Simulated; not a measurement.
**CuCl2: the effect of functional**

CuCl2:

```
Cu Cl
1.0
     4.52065    0.00000    0.00000
     0.00000    4.52065    0.00000
     0.00000    0.00000    4.31771
Cu Cl
1 2
Cartesian
  0.0000 0.0000 0.0000
  0.0000 2.2603 0.0000
  2.2603 0.0000 0.0000
```

Measurements of this composition are mostly on another form, of space group No. 12.

Alike in all runs:

| Item | Value |
| --- | --- |
| Program | unnamed code |
| Task | band structure |
| Potentials or basis | all-electron LAPW, scalar-relativistic |
| Basis error allowed | 0.002 eV/atom |
| k mesh | 6 × 6 × 6 |
| Occupations | fermi-dirac, width 0.05 eV |
| Spin | no spin polarisation |

Problem. One run gave: pressure -3.3 GPa. Which functional did it use?
A. r2SCAN
B. PBEsol
C. LDA

Solution. C.

```tsv
functional	cutoff	pressure (GPa)
PBEsol	284 eV (chosen from the basis error)	-1.6
LDA	285 eV (chosen from the basis error)	-3.3
r2SCAN	284 eV (chosen from the basis error)	-0.8
```

Caveats: an odd number of electrons without spin polarisation forces a metal; a magnetic or distorted state may lie lower; the run has no spin polarisation; this functional lacks dispersion, which binds the layers, so the pressure and a relaxed spacing across them are unreliable (some runs).

Wall time of the runs with 3 atoms in the input: LDA band structure, 14 s; PBEsol band structure, 14 s; r2SCAN band structure, 17 s. They ran on 2 threads of Intel Xeon Platinum 8488C (Sapphire Rapids). Each time covers all that its run computed. The hosts were shared, so the times are rough. The program was a development build.
